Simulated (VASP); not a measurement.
The system is TlF.

```
Tl F
1.0
    -1.90200    1.90200    3.06000
     1.90200   -1.90200    3.06000
     1.90200    1.90200   -3.06000
Tl F
1 1
Direct
  0.00000 0.00000 0.00000
  0.50000 0.50000 0.00000
```

- Program: VASP 6.6.1
- Task: single point
- Functional: PBEsol
- Potentials or basis: VASP PAW PBE potentials, release 64 (Tl, F)
- Cutoff: 900 eV
- k mesh: 12 × 12 × 12
- Occupations: gaussian, width 0.05 eV
- Spin: no spin polarisation

On this cell: pressure -1.8 GPa; largest force under 0.003 eV/Å; band gap on the k mesh 1.91 eV, direct.

The same run follows on a disturbed copy (grid = ENCUT=900 k=12x12x12 ISMEAR=0 SIGMA=0.05 PREC=Accurate EDIFF=1e-08 LREAL=False ADDGRID=False LASPH=True; atoms moved at random, drawn with an rms of 0.1 Å):

```
CELL_PARAMETERS angstrom
-1.90200 1.90200 3.06000
1.90200 -1.90200 3.06000
1.90200 1.90200 -3.06000
ATOMIC_POSITIONS crystal
Tl 0.99041 0.97614 0.99090
F 0.50254 0.52291 0.99487
```

Task: What does the disturbed cell give?

Result: The energy moves by -2.5 meV/atom; pressure -1.7 GPa; largest force 0.095 eV/Å; band gap on the k mesh 1.95 eV, indirect (least direct gap 1.95 eV).

Forces in eV/Å, atoms in the order of the input:
```
Tl   0.039 -0.032 -0.080
F   -0.039  0.032  0.080
```

Stress tensor (GPa, compression positive):
```
-0.82 -0.16  0.03
-0.16 -0.82 -0.02
 0.03 -0.02 -3.47
```

The energy falls, though the first cell shows no forces: that form is unstable against this distortion, unless noise or another electronic state is at work.

Caveats: the PAW data sets were made with another functional, which shifts forces and pressure a little; spin-orbit coupling is left out, which as a rule narrows the gap of such compounds by several tenths of an eV.

A k mesh can miss the band edges.

Of two timed runs behind this (PBEsol single point; inputs of 2 atoms), the shorter took 81 s of wall time and the longer 7.2 min, on one MPI rank of AMD EPYC 9R45 (Zen 5). Launch command: `mpirun -np 1 vasp_std > vasp.out`. The hosts were shared with other jobs, which can slow a run.
